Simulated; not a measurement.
# HfS: a line through a two-coordinate scan

How does the energy of HfS (P-6m2, No. 187; 2 atoms in the cell) vary with lattice constant a (and b), at lattice constant c = 3.728 Å?

Method: DFT PBE, scalar-relativistic, plane waves, PAW.

18 further runs of the same task are left out: 18 set aside as unsound or not needed.

### 1 The system as given

The structure is hexagonal, space group P-6m2 (No. 187). The conventional cell has a = 3.398 Å, b = 3.398 Å, c = 3.452 Å, α = 90.00°, β = 90.00°, γ = 120.00°. Around Hf (site symmetry -6m2) lie 6 S at 2.61 Å. S (site symmetry -6m2) has 6 Hf at 2.61 Å as nearest neighbours.

Structure file:

```
CELL_PARAMETERS angstrom
3.39802 0.00000 0.00000
-1.69901 2.94277 0.00000
0.00000 0.00000 3.45199
ATOMIC_POSITIONS crystal
Hf 0.00000 0.00000 0.00000
S 0.66667 0.33333 0.50000
```

It goes back to an entry of the Materials Project, which need not be the stable form.

It is the result of an earlier relaxation at this level (volume 17.26 Å³/atom; gap on the mesh: none (metal)).

### 2 What is varied

The energy is mapped over the lattice constants a and c of the conventional cell.

The axes are (1) lattice constant a (and b): 7 values from 3.160 to 3.636 Å; (2) lattice constant c: 7 values from 3.038 to 3.866 Å.

Nothing else is relaxed (symmetry fixes all fractional coordinates). Energies count from the relaxed crystal. Points are written as (first, second).

### 3 Grid point (3.160 Å, 3.728 Å)

input.yaml

```yaml
crystal:
  lattice:
    - [3.1602, 0.0, 0.0]
    - [-1.5801, 2.736813481, 0.0]
    - [0.0, 0.0, 3.7281]
  atoms:
    - { symbol: Hf, position: [0.0, 0.0, 0.0] }
    - { symbol: S, position: [0.6666666667, 0.3333333333, 0.5] }
basis:
  ecutwfc: 420
kpoints:
  mp_grid: { grid: [15, 15, 14] }
hamiltonian:
  xc: pbe
  pseudopotentials: { kind: paw, paw: { folder: soft_1 } }
scf:
  occupations: { method: gaussian, width: 0.15 }
output:
  forces: true
  stress: true
  eigenvalues: true
```

Command:

```bash
> dft run input.yaml --threads 1 --pin off --max-ram 2048MiB --backend cpu --events-out ev --progress --plain --runs-dir out
```

Standard output:

```text
Warning: RAYON_NUM_THREADS=1 ignored (pool sized by the plan → 1); use --threads N
Engine: dft, aarch64-unknown-linux-gnu
Pseudopotentials: kind: paw
Pseudopotential: Hf, paw, valence charge 26, recommended cutoff 420 eV (normal), <dir>
Pseudopotential: S, paw, valence charge 6, recommended cutoff 420 eV (normal), <dir>
Functional definition: PBE
  parameter kappa = 0.804
  parameter beta = 0.06672455060314922
  exchange = pbe_x(kappa = kappa, mu = beta*pi^2/3)
  correlation = pbe_c(beta = beta)
Crystal: 2 atoms, lattice volume = 32.244 Å³
Basis set: ecut = 420 eV, 625 PW (Γ), exchange–correlation on 48×48×50 points (8 copies of the dense FFT grid, shifted against one another)
Bands: 20, of which v1, the nominal top of the filled ones, is band 16 counted from 1 (15 counted from 0)
Symmetry: 12 space group operations
Space group: P-6m2 (ITA 187), of the structure as read, at distance tolerance 3.2e-5 Å
k-points: 216 of 3150 (time reversal used)
Non-local potential: Hf, projectors of the file, l = 0: 3, l = 1: 2, l = 2: 2, l = 3: 3
Non-local potential: S, projectors of the file, l = 0: 2, l = 1: 2, l = 2: 1
PAW form: soft (Blöchl's): semilocal exchange-correlation on the pseudo side does not see the compensation charge
PAW one-centre angular grid: Hf, 590 points (default); XC on 64 Gauss nodes
PAW one-centre angular grid: S, 110 points (default); XC on 64 Gauss nodes
Initial density: superposition of atomic densities (chi_scale 0.1, normalization cell, long waves kept (reshape's long-wave potential 0.00 eV rms))
Initial wavefunctions: pseudopotential atomic-orbital guess
Functional: x = pbe(κ = 0.804, μ = 0.2195149727645171), c = pbe(β = 0.06672455060314922)
SCF iter   1: F=—  HF=-16627.487837 eV  |F-HF|=—  |Δ(HF+E_count)|=         —  Δρ=5.60e-2  dr2=1.99e0  ethr=3.10e-3  ⟨swp⟩=5.6  Hψ=19708  notcnv=0
preconditioner: auto → none  [metal: Δε(μ)=0.042 eV  Ē_g=17.707 eV  σ=0.150 eV  W_gap=0.15  n_scr=8 (ndim 8)  ℏωp=35.8 eV  f_vac=0.000  D(μ)=0.08/eV (n_scr^D=0)  sad-step TF]
SCF iter   2: F=—  HF=-16627.271542 eV  |F-HF|=—  |Δ(HF+E_count)|=   2.16e-1  Δρ=3.95e-2  dr2=1.16e0  ethr=3.10e-3  ⟨swp⟩=1.7  Hψ=6359  notcnv=0
SCF iter   3: F=—  HF=-16626.975879 eV  |F-HF|=—  |Δ(HF+E_count)|=   2.96e-1  Δρ=1.12e-2  dr2=9.15e-2  ethr=3.10e-3  ⟨swp⟩=2.1  Hψ=6375  notcnv=0
SCF iter   4: F=—  HF=-16626.937912 eV  |F-HF|=—  |Δ(HF+E_count)|=   3.80e-2  Δρ=6.54e-3  dr2=6.55e-3  ethr=2.86e-4  ⟨swp⟩=2.1  Hψ=10273  notcnv=0
SCF iter   5: F=—  HF=-16626.936829 eV  |F-HF|=—  |Δ(HF+E_count)|=   1.08e-3  Δρ=4.22e-4  dr2=5.95e-5  ethr=2.05e-5  ⟨swp⟩=2.0  Hψ=6773  notcnv=0
SCF iter   6: F=—  HF=-16626.936813 eV  |F-HF|=—  |Δ(HF+E_count)|=   1.68e-5  Δρ=8.26e-5  dr2=5.42e-7  ethr=1.86e-7  ⟨swp⟩=2.6  Hψ=7668  notcnv=0
SCF iter   7: F=-16626.936812 eV  HF=-16626.936812 eV  |F-HF|=3.36e-8  |Δ(HF+E_count)|=   1.84e-7  Δρ=1.48e-5  dr2=5.93e-8  ethr=3.13e-10  ⟨swp⟩=8.0  Hψ=25792  notcnv=0
SCF 1 converged in 7 iterations: F = -16626.936812 eV  dr2 = 5.93e-8
SCF converged after 7 iterations
Free energy (F): -16626.936812 eV
Harris-Foulkes:  -16626.936812 eV  (|F-HF|=3.36e-8)
Internal energy: -16626.935740 eV  (E = F + TS)
E sigma→0 (E₀):  -16626.936276 eV
Entropy (-TS):   -0.001072 eV (-0.536 meV/atom)
Fermi energy:    18.317802 eV
--- Per-component energies (eV) ---
  E_band       = 39.849906
  E_kinetic    = 520.945740
  E_local      = -6828.527282  (includes V_loc(G=0)·N_el)
  E_nonlocal   = 93.231364
  E_hartree    = 3332.173134
  E_xc         = -358.512035
  E_vxc        = -341.870318  (∫ρ·V_xc dr)
  E_paw        = -8305.674123  (= ΣΔE_a)
  E_vpaw       = -68.274156  (= ΣTr[D̂ρ^β])
  E_aug_tail   = 0.000081  (compensation charges beyond the density's cutoff)
  E_ewald      = -5080.572619
  E_smearing   = -0.001072  (= −TS)
  E_closure    = -0.000000  (closes the sum)
  Σ components = -16626.936812   (vs F -16626.936812, Δ=0.00e0)
--- Forces (eV/Å), atoms counted from 1 ---
  atom   1  Hf     0.00000000     0.00000000     0.00000000
  atom   2  S      0.00000000     0.00000000     0.00000000
  max |Σ_I F_I| component: 9.71e-17 eV/Å
--- Stress (GPa, compression-positive) ---
       19.503057       0.000000       0.000000
        0.000000      19.503057       0.000000
        0.000000       0.000000      -7.357612
  P = ⅓ Tr σ = 10.5495 GPa (105.495 kbar)
--- Band table (eV; the first three rows and the last of 216) ---
  k-point 0: bands = ["-44.0234", "-12.8847", "-12.3488", "-12.3488", "2.0126", "6.0271", "6.0531", "6.0531", "6.0586", "6.0586", "6.0684", "6.1562", "13.8512", "14.5476", "15.7226", "15.7226", "21.2858", "21.2858", "21.4314", "21.4314"]
  k-point 1: bands = ["-44.0233", "-12.8930", "-12.3484", "-12.3484", "2.0679", "6.0266", "6.0524", "6.0524", "6.0594", "6.0594", "6.0682", "6.1562", "13.2255", "15.1418", "15.7449", "15.7449", "20.7204", "20.7204", "21.7261", "21.9356"]
  k-point 2: bands = ["-44.0229", "-12.9162", "-12.3471", "-12.3471", "2.2276", "6.0254", "6.0509", "6.0509", "6.0613", "6.0613", "6.0675", "6.1562", "12.3443", "15.8082", "15.8082", "15.9429", "20.1241", "20.1241", "22.0617", "22.2965"]
  k-point 215: bands = ["-43.9719", "-12.8614", "-12.8292", "-12.7878", "4.2572", "6.0456", "6.0474", "6.0561", "6.0657", "6.0811", "6.1324", "6.1597", "11.2474", "12.4230", "13.1605", "17.8998", "20.6140", "22.4225", "23.0694", "23.7558"]
```

Run time: 24 s. Hardware: 1 thread of Arm Neoverse N1, shared host; peak memory 0.41 GiB.

That is 160 meV/atom from the zero.

### 4 The run at (3.319 Å, 3.728 Å)

input.yaml: that of step 3 with these lines changed.

```diff
@@ -2,4 +2,4 @@
   lattice:
-    - [3.1602, 0.0, 0.0]
-    - [-1.5801, 2.736813481, 0.0]
+    - [3.3187, 0.0, 0.0]
+    - [-1.65935, 2.8740785075, 0.0]
     - [0.0, 0.0, 3.7281]
```

Command:

```bash
> dft run input.yaml --threads 1 --pin off --max-ram 2048MiB --backend cpu --events-out ev --progress --plain --runs-dir out
```

Standard output:

```text
Warning: RAYON_NUM_THREADS=1 ignored (pool sized by the plan → 1); use --threads N
Engine: dft, aarch64-unknown-linux-gnu
Pseudopotentials: kind: paw
Pseudopotential: Hf, paw, valence charge 26, recommended cutoff 420 eV (normal), <dir>
Pseudopotential: S, paw, valence charge 6, recommended cutoff 420 eV (normal), <dir>
Functional definition: PBE
  parameter kappa = 0.804
  parameter beta = 0.06672455060314922
  exchange = pbe_x(kappa = kappa, mu = beta*pi^2/3)
  correlation = pbe_c(beta = beta)
Crystal: 2 atoms, lattice volume = 35.559 Å³
Basis set: ecut = 420 eV, 709 PW (Γ), exchange–correlation on 48×48×50 points (8 copies of the dense FFT grid, shifted against one another)
Bands: 20, of which v1, the nominal top of the filled ones, is band 16 counted from 1 (15 counted from 0)
Symmetry: 12 space group operations
Space group: P-6m2 (ITA 187), of the structure as read, at distance tolerance 3.3e-5 Å
k-points: 216 of 3150 (time reversal used)
Non-local potential: Hf, projectors of the file, l = 0: 3, l = 1: 2, l = 2: 2, l = 3: 3
Non-local potential: S, projectors of the file, l = 0: 2, l = 1: 2, l = 2: 1
PAW form: soft (Blöchl's): semilocal exchange-correlation on the pseudo side does not see the compensation charge
PAW one-centre angular grid: Hf, 590 points (default); XC on 64 Gauss nodes
PAW one-centre angular grid: S, 110 points (default); XC on 64 Gauss nodes
Initial density: superposition of atomic densities (chi_scale 0.1, normalization cell, long waves kept (reshape's long-wave potential 0.00 eV rms))
Initial wavefunctions: pseudopotential atomic-orbital guess
Functional: x = pbe(κ = 0.804, μ = 0.2195149727645171), c = pbe(β = 0.06672455060314922)
SCF iter   1: F=—  HF=-16627.546252 eV  |F-HF|=—  |Δ(HF+E_count)|=         —  Δρ=4.98e-2  dr2=1.53e0  ethr=3.10e-3  ⟨swp⟩=5.9  Hψ=19941  notcnv=0
preconditioner: auto → none  [metal: Δε(μ)=0.062 eV  Ē_g=17.504 eV  σ=0.150 eV  W_gap=0.23  n_scr=8 (ndim 8)  ℏωp=34.1 eV  f_vac=0.000  D(μ)=0.12/eV (n_scr^D=0)  sad-step TF]
SCF iter   2: F=—  HF=-16627.370200 eV  |F-HF|=—  |Δ(HF+E_count)|=   1.76e-1  Δρ=3.37e-2  dr2=8.35e-1  ethr=3.10e-3  ⟨swp⟩=1.5  Hψ=6227  notcnv=0
SCF iter   3: F=—  HF=-16627.160900 eV  |F-HF|=—  |Δ(HF+E_count)|=   2.09e-1  Δρ=9.17e-3  dr2=5.21e-2  ethr=2.61e-3  ⟨swp⟩=2.9  Hψ=7769  notcnv=0
SCF iter   4: F=—  HF=-16627.128405 eV  |F-HF|=—  |Δ(HF+E_count)|=   3.25e-2  Δρ=5.09e-3  dr2=4.31e-3  ethr=1.63e-4  ⟨swp⟩=2.0  Hψ=10282  notcnv=0
SCF iter   5: F=—  HF=-16627.128525 eV  |F-HF|=—  |Δ(HF+E_count)|=   1.20e-4  Δρ=3.78e-4  dr2=5.70e-5  ethr=1.35e-5  ⟨swp⟩=2.0  Hψ=6727  notcnv=0
SCF iter   6: F=—  HF=-16627.128502 eV  |F-HF|=—  |Δ(HF+E_count)|=   2.32e-5  Δρ=7.88e-5  dr2=1.09e-6  ethr=1.78e-7  ⟨swp⟩=2.1  Hψ=6989  notcnv=0
SCF iter   7: F=—  HF=-16627.128502 eV  |F-HF|=—  |Δ(HF+E_count)|=   7.61e-8  Δρ=1.28e-5  dr2=5.35e-8  ethr=3.13e-10  ⟨swp⟩=8.2  Hψ=25402  notcnv=0
SCF iter   8: F=-16627.128502 eV  HF=-16627.128502 eV  |F-HF|=1.09e-11  |Δ(HF+E_count)|=   2.74e-8  Δρ=1.56e-6  dr2=3.63e-10  ethr=1.67e-10  ⟨swp⟩=5.1  Hψ=17761  notcnv=0
SCF 1 converged in 8 iterations: F = -16627.128502 eV  dr2 = 3.63e-10
SCF converged after 8 iterations
Free energy (F): -16627.128502 eV
Harris-Foulkes:  -16627.128502 eV  (|F-HF|=1.09e-11)
Internal energy: -16627.126850 eV  (E = F + TS)
E sigma→0 (E₀):  -16627.127676 eV
Entropy (-TS):   -0.001651 eV (-0.826 meV/atom)
Fermi energy:    16.619102 eV
--- Per-component energies (eV) ---
  E_band       = -25.025099
  E_kinetic    = 514.427433
  E_local      = -7059.501116  (includes V_loc(G=0)·N_el)
  E_nonlocal   = 92.817539
  E_hartree    = 3415.888563
  E_xc         = -356.104613
  E_vxc        = -338.675559  (∫ρ·V_xc dr)
  E_paw        = -8304.571657  (= ΣΔE_a)
  E_vpaw       = -65.870101  (= ΣTr[D̂ρ^β])
  E_aug_tail   = 0.000089  (compensation charges beyond the density's cutoff)
  E_ewald      = -4930.083087
  E_smearing   = -0.001651  (= −TS)
  E_closure    = -0.000000  (closes the sum)
  Σ components = -16627.128502   (vs F -16627.128502, Δ=0.00e0)
--- Forces (eV/Å), atoms counted from 1 ---
  atom   1  Hf    -0.00000000    -0.00000000     0.00000000
  atom   2  S     -0.00000000    -0.00000000     0.00000000
  max |Σ_I F_I| component: 6.48e-17 eV/Å
--- Stress (GPa, compression-positive) ---
        0.517002       0.000000      -0.000000
        0.000000       0.517002       0.000000
       -0.000000       0.000000     -14.840357
  P = ⅓ Tr σ = -4.6021 GPa (-46.021 kbar)
--- Band table (eV; the first three rows and the last of 216) ---
  k-point 0: bands = ["-46.1947", "-14.9680", "-14.5846", "-14.5846", "0.6689", "3.8438", "3.8602", "3.8602", "3.8607", "3.8607", "3.8935", "3.9452", "12.2538", "13.2034", "13.4987", "13.4987", "18.5901", "19.1494", "19.1494", "19.1613"]
  k-point 1: bands = ["-46.1946", "-14.9747", "-14.5841", "-14.5841", "0.7168", "3.8434", "3.8596", "3.8596", "3.8615", "3.8615", "3.8932", "3.9452", "11.6925", "13.5183", "13.5183", "13.7342", "18.5565", "18.5565", "18.7191", "19.6953"]
  k-point 2: bands = ["-46.1942", "-14.9933", "-14.5830", "-14.5830", "0.8552", "3.8425", "3.8585", "3.8585", "3.8630", "3.8630", "3.8925", "3.9452", "10.8316", "13.5734", "13.5734", "14.5195", "17.9958", "17.9958", "19.0811", "20.0298"]
  k-point 215: bands = ["-46.1677", "-14.9911", "-14.8743", "-14.8478", "2.4853", "3.8558", "3.8566", "3.8596", "3.8688", "3.8969", "3.9292", "3.9571", "9.8331", "10.5748", "11.4778", "16.0935", "18.7300", "20.1103", "20.3734", "21.5404"]
```

It took 29 s on 1 thread of Arm Neoverse N1, shared host; peak memory 0.42 GiB.

That is 64 meV/atom from the zero.

### 5 Point (3.398 Å, 3.728 Å)

input.yaml: that of step 4 with these lines changed.

```diff
@@ -2,4 +2,4 @@
   lattice:
-    - [3.3187, 0.0, 0.0]
-    - [-1.65935, 2.8740785075, 0.0]
+    - [3.3980167176, 0.0, 0.0]
+    - [-1.6990083588, 2.9427687999, 0.0]
     - [0.0, 0.0, 3.7281]
```

Command:

```bash
> dft run input.yaml --threads 1 --pin off --max-ram 2048MiB --backend cpu --events-out ev --progress --plain --runs-dir out
```

Standard output:

```text
Warning: RAYON_NUM_THREADS=1 ignored (pool sized by the plan → 1); use --threads N
Engine: dft, aarch64-unknown-linux-gnu
Pseudopotentials: kind: paw
Pseudopotential: Hf, paw, valence charge 26, recommended cutoff 420 eV (normal), <dir>
Pseudopotential: S, paw, valence charge 6, recommended cutoff 420 eV (normal), <dir>
Functional definition: PBE
  parameter kappa = 0.804
  parameter beta = 0.06672455060314922
  exchange = pbe_x(kappa = kappa, mu = beta*pi^2/3)
  correlation = pbe_c(beta = beta)
Crystal: 2 atoms, lattice volume = 37.279 Å³
Basis set: ecut = 420 eV, 733 PW (Γ), exchange–correlation on 48×48×50 points (8 copies of the dense FFT grid, shifted against one another)
Bands: 20, of which v1, the nominal top of the filled ones, is band 16 counted from 1 (15 counted from 0)
Symmetry: 12 space group operations
Space group: P-6m2 (ITA 187), of the structure as read, at distance tolerance 3.3e-5 Å
k-points: 216 of 3150 (time reversal used)
Non-local potential: Hf, projectors of the file, l = 0: 3, l = 1: 2, l = 2: 2, l = 3: 3
Non-local potential: S, projectors of the file, l = 0: 2, l = 1: 2, l = 2: 1
PAW form: soft (Blöchl's): semilocal exchange-correlation on the pseudo side does not see the compensation charge
PAW one-centre angular grid: Hf, 590 points (default); XC on 64 Gauss nodes
PAW one-centre angular grid: S, 110 points (default); XC on 64 Gauss nodes
Initial density: superposition of atomic densities (chi_scale 0.1, normalization cell, long waves kept (reshape's long-wave potential 0.00 eV rms))
Initial wavefunctions: pseudopotential atomic-orbital guess
Functional: x = pbe(κ = 0.804, μ = 0.2195149727645171), c = pbe(β = 0.06672455060314922)
SCF iter   1: F=—  HF=-16627.465107 eV  |F-HF|=—  |Δ(HF+E_count)|=         —  Δρ=4.76e-2  dr2=1.38e0  ethr=3.10e-3  ⟨swp⟩=5.8  Hψ=19521  notcnv=0
preconditioner: auto → none  [metal: Δε(μ)=0.016 eV  Ē_g=17.407 eV  σ=0.150 eV  W_gap=0.06  n_scr=8 (ndim 8)  ℏωp=33.3 eV  f_vac=0.000  D(μ)=0.14/eV (n_scr^D=0)  sad-step TF]
SCF iter   2: F=—  HF=-16627.303325 eV  |F-HF|=—  |Δ(HF+E_count)|=   1.62e-1  Δρ=3.16e-2  dr2=7.29e-1  ethr=3.10e-3  ⟨swp⟩=1.5  Hψ=6236  notcnv=0
SCF iter   3: F=—  HF=-16627.119093 eV  |F-HF|=—  |Δ(HF+E_count)|=   1.84e-1  Δρ=7.45e-3  dr2=3.25e-2  ethr=2.28e-3  ⟨swp⟩=2.7  Hψ=7308  notcnv=0
SCF iter   4: F=—  HF=-16627.096217 eV  |F-HF|=—  |Δ(HF+E_count)|=   2.29e-2  Δρ=4.50e-3  dr2=3.44e-3  ethr=1.02e-4  ⟨swp⟩=2.0  Hψ=9973  notcnv=0
SCF iter   5: F=—  HF=-16627.095955 eV  |F-HF|=—  |Δ(HF+E_count)|=   2.62e-4  Δρ=3.96e-4  dr2=4.31e-5  ethr=1.07e-5  ⟨swp⟩=2.0  Hψ=6766  notcnv=0
SCF iter   6: F=—  HF=-16627.095945 eV  |F-HF|=—  |Δ(HF+E_count)|=   1.04e-5  Δρ=9.07e-5  dr2=1.71e-6  ethr=1.35e-7  ⟨swp⟩=2.0  Hψ=7408  notcnv=0
SCF iter   7: F=—  HF=-16627.095944 eV  |F-HF|=—  |Δ(HF+E_count)|=   1.10e-6  Δρ=1.41e-5  dr2=3.39e-8  ethr=3.13e-10  ⟨swp⟩=5.3  Hψ=26072  notcnv=0
SCF iter   8: F=-16627.095944 eV  HF=-16627.095944 eV  |F-HF|=1.42e-10  |Δ(HF+E_count)|=   2.23e-8  Δρ=2.72e-6  dr2=1.21e-9  ethr=1.06e-10  ⟨swp⟩=5.2  Hψ=17747  notcnv=0
SCF 1 converged in 8 iterations: F = -16627.095944 eV  dr2 = 1.21e-9
SCF converged after 8 iterations
Free energy (F): -16627.095944 eV
Harris-Foulkes:  -16627.095944 eV  (|F-HF|=1.42e-10)
Internal energy: -16627.094298 eV  (E = F + TS)
E sigma→0 (E₀):  -16627.095121 eV
Entropy (-TS):   -0.001646 eV (-0.823 meV/atom)
Fermi energy:    15.820017 eV
--- Per-component energies (eV) ---
  E_band       = -54.651272
  E_kinetic    = 511.687987
  E_local      = -7172.847461  (includes V_loc(G=0)·N_el)
  E_nonlocal   = 92.625986
  E_hartree    = 3457.993851
  E_xc         = -355.037243
  E_vxc        = -337.257102  (∫ρ·V_xc dr)
  E_paw        = -8304.099458  (= ΣΔE_a)
  E_vpaw       = -64.850605  (= ΣTr[D̂ρ^β])
  E_aug_tail   = 0.000085  (compensation charges beyond the density's cutoff)
  E_ewald      = -4857.418044
  E_smearing   = -0.001646  (= −TS)
  E_closure    = 0.000000  (closes the sum)
  Σ components = -16627.095944   (vs F -16627.095944, Δ=0.00e0)
--- Forces (eV/Å), atoms counted from 1 ---
  atom   1  Hf     0.00000000     0.00000000     0.00000000
  atom   2  S     -0.00000000     0.00000000     0.00000000
  max |Σ_I F_I| component: 7.05e-17 eV/Å
--- Stress (GPa, compression-positive) ---
       -6.302355      -0.000000       0.000000
        0.000000      -6.302355       0.000000
        0.000000       0.000000     -17.341609
  P = ⅓ Tr σ = -9.9821 GPa (-99.821 kbar)
--- Band table (eV; the first three rows and the last of 216) ---
  k-point 0: bands = ["-47.1946", "-15.9319", "-15.6024", "-15.6024", "0.0562", "2.8408", "2.8516", "2.8516", "2.8535", "2.8535", "2.8923", "2.9312", "11.5482", "12.5109", "12.5109", "12.5996", "17.2396", "18.1281", "18.1281", "18.1998"]
  k-point 1: bands = ["-47.1945", "-15.9380", "-15.6020", "-15.6020", "0.1010", "2.8404", "2.8517", "2.8517", "2.8536", "2.8536", "2.8921", "2.9312", "11.0116", "12.5295", "12.5295", "13.1042", "17.3729", "17.5810", "17.5810", "18.6885"]
  k-point 2: bands = ["-47.1942", "-15.9550", "-15.6008", "-15.6008", "0.2302", "2.8395", "2.8512", "2.8512", "2.8545", "2.8545", "2.8913", "2.9312", "10.1622", "12.5817", "12.5817", "13.8747", "17.0385", "17.0385", "17.7475", "19.0082"]
  k-point 215: bands = ["-47.1750", "-15.9693", "-15.8264", "-15.8053", "1.6928", "2.8498", "2.8503", "2.8516", "2.8597", "2.8925", "2.9180", "2.9486", "9.1947", "9.7662", "10.7176", "15.2908", "17.8187", "19.0153", "19.2158", "20.4831"]
```

Run time: 31 s. Hardware: 1 thread of Arm Neoverse N1, shared host; peak memory 0.43 GiB.

That is 81 meV/atom from the zero.

(Continued in part 2 of 2.)
